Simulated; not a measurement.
# ZrSiO4 (I4_1/amd): Sc in place of Zr, part 2 of 4

What happens around Sc in place of Zr in ZrSiO4 (I4_1/amd)? The defect sits in a supercell of 36 host atoms, whose cell is held, in several charge states.

DFT PBE, scalar-relativistic, plane waves, PAW. Earlier steps stand in the parts before.

**4. The perfect crystal in the supercell of 36 atoms**

The input, input.yaml:

```yaml
crystal:
  lattice:
    - [-6.6775195709, 0.0, 0.0]
    - [0.0, -6.6775195709, 0.0]
    - [3.3387597855, 3.3387597855, 9.03521189]
  atoms:
    - { symbol: Zr, position: [0.6666666667, 0.6666666667, 0.3333333333] }
    - { symbol: Zr, position: [0.0, 0.0, 0.0] }
    - { symbol: Zr, position: [0.3333333333, 0.3333333333, 0.6666666667] }
    - { symbol: Zr, position: [0.75, 0.25, 0.5] }
    - { symbol: Zr, position: [0.0833333333, 0.5833333333, 0.1666666667] }
    - { symbol: Zr, position: [0.4166666667, 0.9166666667, 0.8333333333] }
    - { symbol: Si, position: [0.8333333333, 0.8333333333, 0.6666666667] }
    - { symbol: Si, position: [0.1666666667, 0.1666666667, 0.3333333333] }
    - { symbol: Si, position: [0.5, 0.5, 0.0] }
    - { symbol: Si, position: [0.25, 0.75, 0.5] }
    - { symbol: Si, position: [0.5833333333, 0.0833333333, 0.1666666667] }
    - { symbol: Si, position: [0.9166666667, 0.4166666667, 0.8333333333] }
    - { symbol: O, position: [0.1065550169, 0.2903149148, 0.2131100337] }
    - { symbol: O, position: [0.4398883502, 0.6236482481, 0.8797767004] }
    - { symbol: O, position: [0.7732216835, 0.9569815814, 0.5464433671] }
    - { symbol: O, position: [0.0061284523, 0.6898883502, 0.3797767004] }
    - { symbol: O, position: [0.3394617856, 0.0232216835, 0.0464433671] }
    - { symbol: O, position: [0.672795119, 0.3565550169, 0.7131100337] }
    - { symbol: O, position: [0.3736482481, 0.6898883502, 0.3797767004] }
    - { symbol: O, position: [0.7069815814, 0.0232216835, 0.0464433671] }
    - { symbol: O, position: [0.0403149148, 0.3565550169, 0.7131100337] }
    - { symbol: O, position: [0.7732216835, 0.5894617856, 0.5464433671] }
    - { symbol: O, position: [0.1065550169, 0.922795119, 0.2131100337] }
    - { symbol: O, position: [0.4398883502, 0.2561284523, 0.8797767004] }
    - { symbol: O, position: [0.4105382144, 0.2267783165, 0.4535566329] }
    - { symbol: O, position: [0.7438715477, 0.5601116498, 0.1202232996] }
    - { symbol: O, position: [0.077204881, 0.8934449831, 0.7868899663] }
    - { symbol: O, position: [0.3101116498, 0.6263517519, 0.6202232996] }
    - { symbol: O, position: [0.6434449831, 0.9596850852, 0.2868899663] }
    - { symbol: O, position: [0.9767783165, 0.2930184186, 0.9535566329] }
    - { symbol: O, position: [0.3101116498, 0.9938715477, 0.6202232996] }
    - { symbol: O, position: [0.6434449831, 0.327204881, 0.2868899663] }
    - { symbol: O, position: [0.9767783165, 0.6605382144, 0.9535566329] }
    - { symbol: O, position: [0.7096850852, 0.8934449831, 0.7868899663] }
    - { symbol: O, position: [0.0430184186, 0.2267783165, 0.4535566329] }
    - { symbol: O, position: [0.3763517519, 0.5601116498, 0.1202232996] }
basis:
  ecutwfc: 420
  xc_grid: 2
kpoints:
  mp_grid: { grid: [2, 2, 2], shift: [0.0, 0.0, 0.0] }
hamiltonian:
  xc: pbe
scf:
  occupations: { method: gaussian, width: 0.02 }
output:
  forces: true
  stress: true
  eigenvalues: true
  write_density: true
  write_potential: true
  elf: true
  volumetric_format: npy
```

Started as:

```bash
dft run input.yaml --threads 8 --pin off --max-ram 16384MiB --backend cpu --events-out ev --progress --plain --runs-dir out
```

The log of the run:

```text
Warning: RAYON_NUM_THREADS=8 ignored (pool sized by the plan → 8); use --threads N
Engine: dft, aarch64-unknown-linux-gnu
Pseudopotentials: kind: paw
Pseudopotential: Zr, paw, valence charge 12, recommended cutoff 420 eV (normal), Zr.paw
Pseudopotential: Si, paw, valence charge 4, recommended cutoff 420 eV (normal), Si.paw
Pseudopotential: O, paw, valence charge 6, recommended cutoff 420 eV (normal), O.paw
Functional definition: PBE
  parameter kappa = 0.804
  parameter beta = 0.06672455060314922
  exchange = pbe_x(kappa = kappa, mu = beta*pi^2/3)
  correlation = pbe_c(beta = beta)
Crystal: 36 atoms, lattice volume = 402.873 Å³
Basis set: ecut = 420 eV, 7831 PW (Γ), exchange–correlation on 90×90×144 points (8 copies of the dense FFT grid, shifted against one another)
Bands: 156, of which v1, the nominal top of the filled ones, is band 120 counted from 1 (119 counted from 0)
Symmetry: 48 space group operations
Space group: I41/amd (ITA 141), of the structure as read, at distance tolerance 7.4e-5 Å
k-points: 4 of 8
Non-local potential: Zr, projectors of the file, l = 0: 3, l = 1: 2, l = 2: 2, l = 3: 2
Non-local potential: Si, projectors of the file, l = 0: 2, l = 1: 2, l = 2: 2
Non-local potential: O, projectors of the file, l = 0: 2, l = 1: 2, l = 2: 1
PAW form: soft (Blöchl's): semilocal exchange-correlation on the pseudo side does not see the compensation charge
PAW one-centre angular grid: Zr, 590 points (default); XC on 64 Gauss nodes
PAW one-centre angular grid: Si, 110 points (default); XC on 64 Gauss nodes
PAW one-centre angular grid: O, 110 points (default); XC on 64 Gauss nodes
Initial density: superposition of atomic densities (neutral atoms: chi_scale 0, normalization atom), corrected by the library's trained network
Initial wavefunctions: pseudopotential atomic-orbital guess
Functional: x = pbe(κ = 0.804, μ = 0.2195149727645171), c = pbe(β = 0.06672455060314922)
SCF iter   1: F=—  HF=-42589.268528 eV  |F-HF|=—  |Δ(HF+E_count)|=         —  Δρ=2.46e-3  dr2=7.45e-3  ethr=1.77e-3  ⟨swp⟩=6.5  Hψ=2425  notcnv=0  defer=44
preconditioner: auto → Resta (q_TF=auto, 2.503 Å⁻¹)  ε∞=4.0  [insulator: Δε(μ)=4.606 eV  Ē_g=16.079 eV  σ=0.020 eV  W_gap=1.00  n_scr=110 (ndim 8)  ℏωp=27.9 eV  f_vac=0.010  D(μ)=0.00/eV (n_scr^D=0)  ε∞_Penn≈4.0]
SCF iter   2: F=—  HF=-42589.271627 eV  |F-HF|=—  |Δ(HF+E_count)|=   3.10e-3  Δρ=1.35e-3  dr2=1.68e-3  ethr=3.10e-6  ⟨swp⟩=2.0  Hψ=1218  notcnv=0  defer=120
SCF iter   3: F=—  HF=-42589.274557 eV  |F-HF|=—  |Δ(HF+E_count)|=   2.93e-3  Δρ=3.70e-4  dr2=1.87e-4  ethr=7.00e-7  ⟨swp⟩=2.0  Hψ=943  notcnv=0  defer=120
SCF iter   4: F=—  HF=-42589.274863 eV  |F-HF|=—  |Δ(HF+E_count)|=   3.06e-4  Δρ=9.59e-5  dr2=4.37e-5  ethr=7.79e-8  ⟨swp⟩=2.0  Hψ=958  notcnv=0  defer=120
SCF iter   5: F=—  HF=-42589.274118 eV  |F-HF|=—  |Δ(HF+E_count)|=   7.45e-4  Δρ=4.62e-5  dr2=1.04e-5  ethr=1.82e-8  ⟨swp⟩=2.0  Hψ=835  notcnv=0  defer=120
SCF iter   6: F=—  HF=-42589.274117 eV  |F-HF|=—  |Δ(HF+E_count)|=   7.40e-7  Δρ=7.85e-6  dr2=1.80e-7  ethr=4.34e-9  ⟨swp⟩=2.0  Hψ=814  notcnv=0  defer=120
SCF iter   7: F=-42589.274118 eV  HF=-42589.274118 eV  |F-HF|=2.49e-9  |Δ(HF+E_count)|=   1.57e-7  Δρ=1.59e-6  dr2=9.12e-9  ethr=4.17e-11  ⟨swp⟩=14.8  Hψ=4373  notcnv=0
SCF 1 converged in 7 iterations: F = -42589.274118 eV  dr2 = 9.12e-9
SCF converged after 7 iterations
Free energy (F): -42589.274118 eV
Harris-Foulkes:  -42589.274118 eV  (|F-HF|=2.49e-9)
Internal energy: -42589.274118 eV  (E = F + TS)
E sigma→0 (E₀):  -42589.274118 eV
Fermi energy:    10.044863 eV
--- Per-component energies (eV) ---
  E_band       = -875.197995
  E_kinetic    = 6520.222321
  E_local      = -13081.444309  (includes V_loc(G=0)·N_el)
  E_nonlocal   = 1747.049458
  E_hartree    = 4504.766953
  E_xc         = -3094.922219
  E_vxc        = -3716.184702  (∫ρ·V_xc dr)
  E_paw        = -24596.334897  (= ΣΔE_a)
  E_vpaw       = -1354.435993  (= ΣTr[D̂ρ^β])
  E_aug_tail   = 0.060024  (compensation charges beyond the density's cutoff)
  E_ewald      = -14588.671448
  E_smearing   = -0.000000  (= −TS)
  E_closure    = 0.000000  (closes the sum)
  Σ components = -42589.274118   (vs F -42589.274118, Δ=0.00e0)
--- Forces (eV/Å), atoms counted from 1 ---
  atom   1  Zr     0.00000000     0.00000000     0.00000000
  atom   2  Zr     0.00000000     0.00000000     0.00000000
  atom   3  Zr     0.00000000     0.00000000     0.00000000
  atom   4  Zr    -0.00000000    -0.00000000    -0.00000000
  atom   5  Zr    -0.00000000    -0.00000000    -0.00000000
  atom   6  Zr    -0.00000000    -0.00000000    -0.00000000
  atom   7  Si    -0.00000000     0.00000000     0.00000000
  atom   8  Si     0.00000000     0.00000000     0.00000000
  atom   9  Si    -0.00000000     0.00000000     0.00000000
  atom  10  Si    -0.00000000    -0.00000000    -0.00000000
  atom  11  Si    -0.00000000    -0.00000000    -0.00000000
  atom  12  Si    -0.00000000    -0.00000000    -0.00000000
  atom  13  O      0.00000000    -0.00369502     0.01739956
  atom  14  O      0.00000000    -0.00369502     0.01739956
  atom  15  O      0.00000000    -0.00369502     0.01739956
  atom  16  O      0.00369502     0.00000000     0.01739956
  atom  17  O      0.00369502     0.00000000     0.01739956
  atom  18  O      0.00369502     0.00000000     0.01739956
  atom  19  O     -0.00369502     0.00000000     0.01739956
  atom  20  O     -0.00369502     0.00000000     0.01739956
  atom  21  O     -0.00369502     0.00000000     0.01739956
  atom  22  O      0.00000000     0.00369502     0.01739956
  atom  23  O      0.00000000     0.00369502     0.01739956
  atom  24  O      0.00000000     0.00369502     0.01739956
  atom  25  O     -0.00369502    -0.00000000    -0.01739956
  atom  26  O     -0.00369502    -0.00000000    -0.01739956
  atom  27  O     -0.00369502    -0.00000000    -0.01739956
  atom  28  O     -0.00000000     0.00369502    -0.01739956
  atom  29  O     -0.00000000     0.00369502    -0.01739956
  atom  30  O     -0.00000000     0.00369502    -0.01739956
  atom  31  O     -0.00000000    -0.00369502    -0.01739956
  atom  32  O     -0.00000000    -0.00369502    -0.01739956
  atom  33  O     -0.00000000    -0.00369502    -0.01739956
  atom  34  O      0.00369502    -0.00000000    -0.01739956
  atom  35  O      0.00369502    -0.00000000    -0.01739956
  atom  36  O      0.00369502    -0.00000000    -0.01739956
  max |Σ_I F_I| component: 2.78e-17 eV/Å
--- Stress (GPa, compression-positive) ---
       -0.019979      -0.000000       0.000000
       -0.000000      -0.019979       0.000000
        0.000000       0.000000      -0.002074
  P = ⅓ Tr σ = -0.0140 GPa (-0.140 kbar)
--- Band table (eV) ---
  k-point 0: bands = ["-40.0128", "-40.0066", "-40.0066", "-39.9944", "-39.9944", "-39.9883", "-18.2464", "-18.2464", "-18.2464", "-18.2464", "-18.2331", "-18.2331", "-18.1292", "-18.1292", "-18.1257", "-18.0997", "-18.0997", "-18.0870", "-17.9792", "-17.9792", "-17.9682", "-17.9682", "-17.9682", "-17.9682", "-11.1226", "-10.5367", "-10.5367", "-10.4135", "-10.4135", "-10.2765", "-9.9026", "-9.9026", "-9.4308", "-9.2876", "-9.2876", "-9.2504", "-8.8881", "-8.8881", "-8.8881", "-8.8881", "-8.8875", "-8.8875", "-8.7584", "-8.7584", "-8.7584", "-8.7584", "-8.7458", "-8.7458", "0.4201", "0.5456", "0.5456", "1.8493", "1.8493", "1.9530", "2.1070", "2.1499", "2.1499", "2.6217", "2.6217", "2.6995", "2.6995", "3.2524", "3.5267", "3.5267", "3.5267", "3.5267", "3.7584", "3.8495", "4.1246", "4.1246", "4.1246", "4.1246", "4.5791", "4.5791", "4.7004", "4.7114", "4.7114", "4.7717", "4.7717", "4.8512", "4.9566", "4.9566", "5.3420", "5.3420", "5.3518", "5.3518", "5.3518", "5.3518", "5.4659", "5.4659", "5.4659", "5.4659", "5.7139", "5.7139", "5.7571", "5.7571", "6.2027", "6.2027", "6.4089", "6.4089", "6.5940", "6.5940", "6.7295", "6.7295", "6.7295", "6.7295", "6.9202", "6.9202", "6.9841", "7.0747", "7.1709", "7.1709", "7.2012", "7.2012", "7.2033", "7.3121", "7.3121", "7.3121", "7.3121", "7.7330", "12.5306", "12.7363", "12.7363", "12.9265", "12.9772", "12.9772", "13.2353", "13.2353", "13.2751", "13.2751", "13.2751", "13.2751", "13.3495", "13.3495", "13.7674", "13.9020", "13.9678", "13.9678", "14.1122", "14.2788", "14.2788", "14.2847", "14.2847", "14.6205", "14.6322", "14.6322", "14.6322", "14.6322", "15.2167", "15.2167", "15.7746", "16.6393", "16.6393", "17.0998", "17.0998", "17.1690"]
  k-point 1: bands = ["-40.0111", "-40.0111", "-40.0005", "-40.0005", "-39.9899", "-39.9899", "-18.2516", "-18.2516", "-18.2372", "-18.2372", "-18.2372", "-18.2372", "-18.1331", "-18.1331", "-18.1088", "-18.1088", "-18.0935", "-18.0935", "-17.9758", "-17.9758", "-17.9758", "-17.9758", "-17.9642", "-17.9642", "-10.8241", "-10.8241", "-10.6676", "-10.6676", "-10.2805", "-10.2805", "-9.5723", "-9.5723", "-9.4477", "-9.4477", "-9.3909", "-9.3909", "-8.9015", "-8.9015", "-8.9015", "-8.9015", "-8.8407", "-8.8407", "-8.8026", "-8.8026", "-8.7400", "-8.7400", "-8.7400", "-8.7400", "0.8926", "0.8926", "0.9951", "0.9951", "1.0137", "1.0137", "2.4538", "2.4538", "2.8582", "2.8582", "2.8767", "2.8767", "3.0750", "3.0750", "3.0750", "3.0750", "3.0750", "3.0750", "4.1415", "4.1415", "4.1928", "4.1928", "4.5181", "4.5181", "4.5394", "4.5394", "4.5394", "4.5394", "4.7175", "4.7175", "4.9196", "4.9196", "4.9644", "4.9644", "5.1963", "5.1963", "5.2950", "5.2950", "5.2950", "5.2950", "5.5581", "5.5581", "5.5581", "5.5581", "5.9042", "5.9042", "6.0299", "6.0299", "6.1885", "6.1885", "6.2455", "6.2455", "6.4412", "6.4412", "6.6648", "6.6648", "6.7505", "6.7505", "6.8083", "6.8083", "6.8083", "6.8083", "6.9461", "6.9461", "6.9860", "6.9860", "7.4306", "7.4306", "7.4306", "7.4306", "7.6901", "7.6901", "12.5761", "12.5761", "13.0400", "13.0400", "13.0916", "13.0916", "13.1204", "13.1204", "13.1204", "13.1204", "13.3818", "13.3818", "13.4110", "13.4110", "13.6793", "13.6793", "13.8816", "13.8816", "14.2443", "14.2443", "14.6101", "14.6101", "14.6101", "14.6101", "14.7453", "14.7453", "14.9894", "14.9894", "15.1505", "15.1505", "15.1595", "15.1595", "17.0626", "17.0626", "17.1332", "17.1332"]
  k-point 2: bands = ["-40.0067", "-40.0067", "-40.0066", "-39.9944", "-39.9944", "-39.9944", "-18.2421", "-18.2421", "-18.2414", "-18.2103", "-18.1983", "-18.1983", "-18.1855", "-18.1855", "-18.1851", "-18.0364", "-18.0324", "-18.0324", "-18.0231", "-18.0231", "-18.0191", "-17.9724", "-17.9719", "-17.9719", "-10.7553", "-10.7553", "-10.3725", "-10.3480", "-10.3372", "-10.3372", "-9.6688", "-9.3964", "-9.3964", "-9.3954", "-9.2271", "-9.2271", "-9.1126", "-9.1126", "-9.1079", "-9.0390", "-9.0390", "-9.0197", "-8.8882", "-8.8599", "-8.8599", "-8.7812", "-8.7812", "-8.7585", "0.9234", "0.9234", "0.9622", "1.8182", "1.8448", "1.8448", "2.6556", "2.7718", "2.7718", "2.8402", "2.8864", "2.8864", "3.0532", "3.0532", "3.2584", "3.2584", "3.4185", "3.4185", "3.5951", "3.6057", "3.7473", "3.7784", "4.3300", "4.3300", "4.3322", "4.3322", "4.4701", "4.5921", "4.5921", "4.6566", "4.8209", "4.8209", "5.0292", "5.0309", "5.1411", "5.1411", "5.2737", "5.3249", "5.3249", "5.4270", "5.5072", "5.5242", "5.5242", "5.6966", "5.7933", "5.7933", "5.7994", "5.7994", "5.9365", "6.2010", "6.2010", "6.2244", "6.4948", "6.4949", "6.4949", "6.6113", "6.7157", "6.7157", "6.7801", "6.7983", "6.7983", "6.9047", "6.9047", "6.9349", "6.9457", "6.9457", "7.1457", "7.1457", "7.3846", "7.3846", "7.4965", "7.5341", "12.4976", "12.5504", "12.5504", "12.6933", "12.6933", "12.7221", "13.1408", "13.1408", "13.2731", "13.2731", "13.3783", "13.4502", "13.5865", "13.5865", "13.6611", "13.8575", "13.8575", "14.1094", "14.4419", "14.4453", "14.4453", "14.4746", "14.4746", "14.7847", "14.9259", "14.9259", "15.1629", "15.4125", "15.5936", "15.5936", "16.2150", "16.2150", "16.3453", "17.0162", "17.0162", "17.1697"]
  k-point 3: bands = ["-40.0005", "-40.0005", "-40.0005", "-40.0005", "-40.0005", "-40.0005", "-18.2292", "-18.2292", "-18.2292", "-18.2292", "-18.2200", "-18.2200", "-18.1158", "-18.1158", "-18.1118", "-18.1118", "-18.1118", "-18.1118", "-17.9920", "-17.9920", "-17.9920", "-17.9920", "-17.9919", "-17.9919", "-10.5027", "-10.5027", "-10.3058", "-10.3058", "-10.3058", "-10.3058", "-9.4170", "-9.4170", "-9.4170", "-9.4170", "-9.1209", "-9.1209", "-9.1154", "-9.1154", "-9.0665", "-9.0665", "-9.0665", "-9.0665", "-9.0646", "-9.0646", "-9.0424", "-9.0424", "-9.0424", "-9.0424", "1.7630", "1.7630", "1.8064", "1.8064", "1.8064", "1.8064", "2.9777", "2.9777", "2.9777", "2.9777", "3.0124", "3.0124", "3.1549", "3.1549", "3.3390", "3.3390", "3.3390", "3.3390", "3.4312", "3.4312", "3.6178", "3.6178", "3.6178", "3.6178", "4.3256", "4.3256", "4.3256", "4.3256", "4.4099", "4.4099", "5.0225", "5.0225", "5.0360", "5.0360", "5.0360", "5.0360", "5.2540", "5.2540", "5.2540", "5.2540", "5.2764", "5.2764", "5.8151", "5.8151", "5.8533", "5.8533", "5.8533", "5.8533", "6.1583", "6.1583", "6.1583", "6.1583", "6.4577", "6.4577", "6.5400", "6.5400", "6.5400", "6.5400", "6.7285", "6.7285", "6.7285", "6.7285", "6.7663", "6.7663", "6.8363", "6.8363", "7.1494", "7.1494", "7.2493", "7.2493", "7.2493", "7.2493", "12.3569", "12.3569", "12.3569", "12.3569", "12.3843", "12.3843", "13.3220", "13.3220", "13.3610", "13.3610", "13.4854", "13.4854", "13.4854", "13.4854", "13.7873", "13.7873", "13.7873", "13.7873", "14.6573", "14.6573", "14.7648", "14.7648", "14.7648", "14.7648", "15.8279", "15.8279", "15.8279", "15.8279", "15.9752", "15.9752", "16.2770", "16.2770", "16.6868", "16.6868", "16.6868", "16.6868"]
```

It took 3.4 s on 8 threads of Arm Neoverse V2, shared host; peak memory 1.4 GiB.

This gives: volume 11.191 Å³/atom, pressure -0.01 GPa, mesh gap 4.62 eV.

(Continued in part 3 of 4.)
